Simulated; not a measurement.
## MnIr: the effect of Hubbard term

Crystal: MnIr.

```
Ir Mn
1.0
     2.72590    0.00000    0.00000
     0.00000    2.72590    0.00000
     0.00000    0.00000    3.64300
Ir Mn
1 1
Cartesian
  0.0000 0.0000 0.0000
  1.3629 1.3629 1.8215
```

Alike in all runs:

| Item | Value |
| --- | --- |
| Program | unnamed code |
| Task | density of states |
| Functional | PBEsol |
| Potentials or basis | all-electron LAPW, scalar-relativistic |
| Cutoff | 280 eV |
| Density cutoff | 1120 eV |
| Basis error allowed | 0.001 eV/atom |
| k mesh | 10 × 10 × 7 |
| Occupations | fermi-dirac, width 0.05 eV |
| Spin | collinear spin, ferromagnetic start |
| Starting moments | [0.6, 4.0] μB |

One run gave: pressure 22.8 GPa; moment 4.25 μB. Which Hubbard term did it use?
A. Ir d U = 4 eV, Mn d U = 4 eV
B. Ir d U = 2 eV, Mn d U = 2 eV
C. Ir d U = 8 eV, Mn d U = 8 eV
D. Ir d U = 6 eV, Mn d U = 6 eV

A.

| Hubbard term | pressure (GPa) | moment (μB) |
| --- | --- | --- |
| Ir d U = 2 eV, Mn d U = 2 eV | 7.0 | 3.53 |
| Ir d U = 4 eV, Mn d U = 4 eV | 22.8 | 4.25 |
| Ir d U = 6 eV, Mn d U = 6 eV | 29.7 | 4.70 |
| Ir d U = 8 eV, Mn d U = 8 eV | 34.4 | 4.81 |

Caveats: the magnetic state may not be the lowest; U is the effective U less J, on atomic orbitals that reach past the spheres; the U is typed as a test and isn't derived for this compound; the pressure on the cell as given is tens of GPa (some runs).

Not every run made on this cell is shown here.

Run times: 4 timed runs behind this (inputs of 2 atoms) needed 62 s to 6.9 min of wall time each, on 2 threads of Arm Neoverse V2. Launch command: `dft run input.yaml --threads 2 --pin off --max-ram 6144MiB --backend cpu --events-out ev --progress --plain --runs-dir out`. The hosts were shared, and the program was a development build.
